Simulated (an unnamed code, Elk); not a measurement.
Files that Elk wrote for Te, in atomic units. Computed with DFT, PBE, all-electron APW+lo, Dirac cores, scalar-relativistic bands in Elk 11.2.3 with local patches.

```
CELL_PARAMETERS angstrom
4.45800 0.00000 0.00000
-2.22900 3.86074 0.00000
0.00000 0.00000 5.92500
ATOMIC_POSITIONS crystal
Te 0.74500 0.00000 0.33333
Te 0.00000 0.74500 0.66667
Te 0.25500 0.25500 0.00000
```

The cell is COD entry 1531230, as deposited and not checked against the literature; nothing was relaxed.

The runs use a Γ-centred 9×9×6 k mesh, Fermi–Dirac smearing of 0.0272 eV, R·Kmax = 8 on the mean sphere radius, lmax = 10, no spin polarisation; the unnamed code's LAPW agrees with Elk's plain run of this crystal within 0.15 eV in the gap (where the two part, Elk's levels and gaps are left out).

EVALCORE.OUT

```
Species :    1 (Te), atom :    1
 n =  1, l =  0, k =  1 :   -1161.169533    
 n =  2, l =  0, k =  1 :   -177.6957669    
 n =  2, l =  1, k =  1 :   -166.4586006    
 n =  2, l =  1, k =  2 :   -156.3710374    
 n =  3, l =  0, k =  1 :   -35.06664707    
 n =  3, l =  1, k =  1 :   -30.44778030    
 n =  3, l =  1, k =  2 :   -28.56756621    
 n =  3, l =  2, k =  2 :   -20.42359778    
 n =  3, l =  2, k =  3 :   -20.03043844    
 n =  4, l =  0, k =  1 :   -5.664710213    
 n =  4, l =  1, k =  1 :   -4.077747488    
 n =  4, l =  1, k =  2 :   -3.720951599    
Species :    1 (Te), atom :    2
 n =  1, l =  0, k =  1 :   -1161.169533    
 n =  2, l =  0, k =  1 :   -177.6957669    
 n =  2, l =  1, k =  1 :   -166.4586006    
 n =  2, l =  1, k =  2 :   -156.3710374    
 n =  3, l =  0, k =  1 :   -35.06664707    
 n =  3, l =  1, k =  1 :   -30.44778030    
 n =  3, l =  1, k =  2 :   -28.56756621    
 n =  3, l =  2, k =  2 :   -20.42359778    
 n =  3, l =  2, k =  3 :   -20.03043844    
 n =  4, l =  0, k =  1 :   -5.664710213    
 n =  4, l =  1, k =  1 :   -4.077747488    
 n =  4, l =  1, k =  2 :   -3.720951599    
Species :    1 (Te), atom :    3
 n =  1, l =  0, k =  1 :   -1161.169533    
 n =  2, l =  0, k =  1 :   -177.6957669    
 n =  2, l =  1, k =  1 :   -166.4586006    
 n =  2, l =  1, k =  2 :   -156.3710374    
 n =  3, l =  0, k =  1 :   -35.06664707    
 n =  3, l =  1, k =  1 :   -30.44778030    
 n =  3, l =  1, k =  2 :   -28.56756621    
 n =  3, l =  2, k =  2 :   -20.42359778    
 n =  3, l =  2, k =  3 :   -20.03043844    
 n =  4, l =  0, k =  1 :   -5.664710213    
 n =  4, l =  1, k =  1 :   -4.077747488    
 n =  4, l =  1, k =  2 :   -3.720951599
```

LINENGY.OUT

```
Species : 1 (Te), atom : 1
 APW functions :
  l = 0, energy derivative = 0 :   0.1500000000    
  l = 1, energy derivative = 0 :   0.1500000000    
  l = 2, energy derivative = 0 :   0.1500000000    
  l = 3, energy derivative = 0 :   0.1500000000    
  l = 4, energy derivative = 0 :   0.1500000000    
  l = 5, energy derivative = 0 :   0.1500000000    
  l = 6, energy derivative = 0 :   0.1500000000    
  l = 7, energy derivative = 0 :   0.1500000000    
  l = 8, energy derivative = 0 :   0.1500000000    
  l = 9, energy derivative = 0 :   0.1500000000    
  l = 10, energy derivative = 0 :   0.1500000000    
 local-orbital functions :
  l.o. = 1, l = 0, energy derivative = 0 :   0.1500000000    
  l.o. = 1, l = 0, energy derivative = 1 :   0.1500000000    
  l.o. = 2, l = 1, energy derivative = 0 :   0.1500000000    
  l.o. = 2, l = 1, energy derivative = 1 :   0.1500000000    
  l.o. = 3, l = 2, energy derivative = 0 :   0.1500000000    
  l.o. = 3, l = 2, energy derivative = 1 :   0.1500000000    
  l.o. = 4, l = 2, energy derivative = 0 :   0.1500000000    
  l.o. = 4, l = 2, energy derivative = 0 :   -1.158011527    
  l.o. = 5, l = 0, energy derivative = 0 :   0.1500000000    
  l.o. = 5, l = 0, energy derivative = 0 :   0.6066755495E-01
Species : 1 (Te), atom : 2
 APW functions :
  l = 0, energy derivative = 0 :   0.1500000000    
  l = 1, energy derivative = 0 :   0.1500000000    
  l = 2, energy derivative = 0 :   0.1500000000    
  l = 3, energy derivative = 0 :   0.1500000000    
  l = 4, energy derivative = 0 :   0.1500000000    
  l = 5, energy derivative = 0 :   0.1500000000    
  l = 6, energy derivative = 0 :   0.1500000000    
  l = 7, energy derivative = 0 :   0.1500000000    
  l = 8, energy derivative = 0 :   0.1500000000    
  l = 9, energy derivative = 0 :   0.1500000000    
  l = 10, energy derivative = 0 :   0.1500000000    
 local-orbital functions :
  l.o. = 1, l = 0, energy derivative = 0 :   0.1500000000    
  l.o. = 1, l = 0, energy derivative = 1 :   0.1500000000    
  l.o. = 2, l = 1, energy derivative = 0 :   0.1500000000    
  l.o. = 2, l = 1, energy derivative = 1 :   0.1500000000    
  l.o. = 3, l = 2, energy derivative = 0 :   0.1500000000    
  l.o. = 3, l = 2, energy derivative = 1 :   0.1500000000    
  l.o. = 4, l = 2, energy derivative = 0 :   0.1500000000    
  l.o. = 4, l = 2, energy derivative = 0 :   -1.158011527    
  l.o. = 5, l = 0, energy derivative = 0 :   0.1500000000    
  l.o. = 5, l = 0, energy derivative = 0 :   0.6066755495E-01
Species : 1 (Te), atom : 3
 APW functions :
  l = 0, energy derivative = 0 :   0.1500000000    
  l = 1, energy derivative = 0 :   0.1500000000    
  l = 2, energy derivative = 0 :   0.1500000000    
  l = 3, energy derivative = 0 :   0.1500000000    
  l = 4, energy derivative = 0 :   0.1500000000    
  l = 5, energy derivative = 0 :   0.1500000000    
  l = 6, energy derivative = 0 :   0.1500000000    
  l = 7, energy derivative = 0 :   0.1500000000    
  l = 8, energy derivative = 0 :   0.1500000000    
  l = 9, energy derivative = 0 :   0.1500000000    
  l = 10, energy derivative = 0 :   0.1500000000    
 local-orbital functions :
  l.o. = 1, l = 0, energy derivative = 0 :   0.1500000000    
  l.o. = 1, l = 0, energy derivative = 1 :   0.1500000000    
  l.o. = 2, l = 1, energy derivative = 0 :   0.1500000000    
  l.o. = 2, l = 1, energy derivative = 1 :   0.1500000000    
  l.o. = 3, l = 2, energy derivative = 0 :   0.1500000000    
  l.o. = 3, l = 2, energy derivative = 1 :   0.1500000000    
  l.o. = 4, l = 2, energy derivative = 0 :   0.1500000000    
  l.o. = 4, l = 2, energy derivative = 0 :   -1.158011527    
  l.o. = 5, l = 0, energy derivative = 0 :   0.1500000000    
  l.o. = 5, l = 0, energy derivative = 0 :   0.6066755495E-01
```

The reference level, the valence-band top, lies at 0.20879 Ha. How far below it, in eV, is the 2s level of the first atom?

4841.0 eV.

Wall times with 3 atoms in the input: unnamed code, 2.4 min on one thread (processor not recorded). The times give a sense of scale. Some hosts were shared, so the times are rough. The unnamed code was a development build.
